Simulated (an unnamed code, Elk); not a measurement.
How settings move the results for SrCd

```yaml
crystal:
  lattice:
    - [4.00300, 0.00000, 0.00000]
    - [0.00000, 4.00300, 0.00000]
    - [0.00000, 0.00000, 4.00300]
  atoms:
    - { symbol: Sr, position: [0.50000, 0.50000, 0.50000] }
    - { symbol: Cd, position: [0.00000, 0.00000, 0.00000] }
```

Atom numbers follow the list: Sr1, Cd2.

Conventional cell: a = 4.003 Å, b = 4.003 Å, c = 4.003 Å, α = 90.00°, β = 90.00°, γ = 90.00°. Sr (atom 1) is surrounded by 8 Cd at 3.47 Å. Around Cd (atom 2) lie 8 Sr at 3.47 Å.

The cell is COD entry 2310286, as deposited and not checked against the literature; nothing was relaxed.

Sphere radii of the base run: Sr 2.60, Cd 2.60 bohr.

All numbers below come from DFT, PBE, all-electron APW+lo, Dirac cores, scalar-relativistic bands (Elk 11.2.3 with local patches).

The runs use a Γ-centred 7×7×7 k mesh, Fermi–Dirac smearing of 0.0544 eV, R·Kmax = 8 on the mean sphere radius, lmax = 10, no spin polarisation; local orbitals for empty d or f shells were added to the species files; the unnamed code's LAPW agrees with Elk's plain run of this crystal in finding no gap (where the two part, Elk's levels and gaps are left out). One setting is then changed at a time.

The energy still moves near the base value, so the base itself isn't converged in absolute energy; differences converge sooner.

```json
{"rgkmax": "8.0 (base)", "free energy less the base's (meV/atom)": "0.0", "Sr1 1s below the Fermi level (eV)": "15925.87", "charge in the sphere of Sr1 (e)": "35.968", "loops": "17", "basis size at Γ": "233"}
{"rgkmax": "4", "free energy less the base's (meV/atom)": "7142", "Sr1 1s below the Fermi level (eV)": "15925.68", "charge in the sphere of Sr1 (e)": "?", "loops": "16", "basis size at Γ": "57"}
{"rgkmax": "7", "free energy less the base's (meV/atom)": "?", "Sr1 1s below the Fermi level (eV)": "15925.88", "charge in the sphere of Sr1 (e)": "35.963", "loops": "17", "basis size at Γ": "177"}
```

(1) Fill in "free energy less the base's (meV/atom)" for the row "7".

(2) Fill in "charge in the sphere of Sr1 (e)" for the row "4".

Results:

(1) 169.

(2) 35.795.

Wall time of the runs with 2 atoms in the input: unnamed code, 27 s on one thread (processor not recorded). Some hosts were shared with other jobs. The unnamed code was a development build.
